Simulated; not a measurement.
Crystal: MgGeP2.

```xyz
8
Lattice="-2.8796 2.8796 5.3120 2.8796 -2.8796 5.3120 2.8796 2.8796 -5.3120" Properties=species:S:1:pos:R:3 pbc="T T T"
Ge    0.0000    2.8796    2.6560
Ge    0.0000    0.0000    0.0000
P    -1.4398    1.6151    3.9840
P     4.3195    1.2645   -1.3280
P     1.2645    1.4398    1.3280
P     1.6151    1.4398    6.6400
Mg    2.8796    0.0000    2.6560
Mg    0.0000    0.0000    5.3120
```

The cell comes from a database or a generator and needn't be the stable form of this composition.

Base run:

- Program: an electronic-structure code
- Functional: PBE
- Potentials or basis: built-in PAW
- Cutoff: 420 eV (not typed: the program's choice for these potentials)
- k mesh: 7 × 7 × 7
- Occupations: fermi-dirac, width 0.1 eV
- Spin: no spin polarisation

Its results: band gap on the k mesh 1.48 eV, direct; pressure 1.8 GPa; largest force 0.161 eV/Å.

Q: The run is repeated on the same cell with these changes: functional from PBE to PBEsol; occupations from fermi-dirac, width 0.1 eV to gaussian, width 0.02 eV. What comes out?

A: Band gap on the k mesh 1.35 eV, direct; pressure -0.2 GPa; largest force 0.027 eV/Å.

Caveats: odd divisions of the mesh miss points on the zone boundary, where band edges often lie, so the gap on the mesh can be too wide (some runs); the PAW data sets come from PBE, with cores solved anew for the run's functional, which leaves a small shift of forces and pressure (some runs).

Wall-clock times with 8 atoms in the input: PBEsol single point, 5.8 s; PBE band structure, 24 s. They ran on 4 threads of Arm Neoverse V2. Launch command: `dft run input.yaml --threads 4 --pin off --max-ram 11264MiB --backend cpu --events-out ev --progress --plain --runs-dir out`. The times give a sense of scale, and aren't a controlled comparison. The hosts were shared with other jobs. The program was a development build.
